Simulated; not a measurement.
Relax this structure to zero stress and force, keeping its symmetry:

```cif
data_structure
_symmetry_space_group_name_H-M 'Pm-3m'
_symmetry_Int_Tables_number 221
_cell_length_a 3.9121
_cell_length_b 3.9121
_cell_length_c 3.9121
_cell_angle_alpha 90.000
_cell_angle_beta 90.000
_cell_angle_gamma 90.000
_cell_volume 59.87
loop_
_atom_site_label
_atom_site_type_symbol
_atom_site_symmetry_multiplicity
_atom_site_Wyckoff_symbol
_atom_site_fract_x
_atom_site_fract_y
_atom_site_fract_z
_atom_site_occupancy
Fe1 Fe 1 a 0.00000 0.00000 0.00000 1
Pt1 Pt 3 c 0.00000 0.50000 0.50000 1
```

Computed with DFT PBEsol, scalar-relativistic, plane waves, PAW.

Settings: cutoff 420 eV, Γ-centred mesh 12×12×12 on the computed 4-atom cell, Gaussian smearing of 0.10 eV; collinear spin from starting moments 3.66 0.43 0.43 0.43 μB.

Task: What does it relax to?

Result: The volume decreases by 0.60 Å³/atom to 14.37 Å³/atom, and the energy falls by 18.5 meV/atom. The cell ends with a moment of 4.35 μB (only this magnetic start was tried). Final structure:
Space group Pm-3m (No. 221). a = 3.859 Å, b = 3.859 Å, c = 3.859 Å, α = 90.00°, β = 90.00°, γ = 90.00°
```tsv
atom	site	symmetry	x	y	z
Fe	1a	m-3m	0.0000	0.0000	0.0000
Pt	3c	4/mm.m	0.0000	0.5000	0.5000
```

Spin-orbit coupling is left out, which matters for the bands of heavy elements. Only parallel moments were tried here.

Cost: 1 run of about 0.87 core-minutes, on AMD EPYC 9R45 (Zen 5) (shared hosts).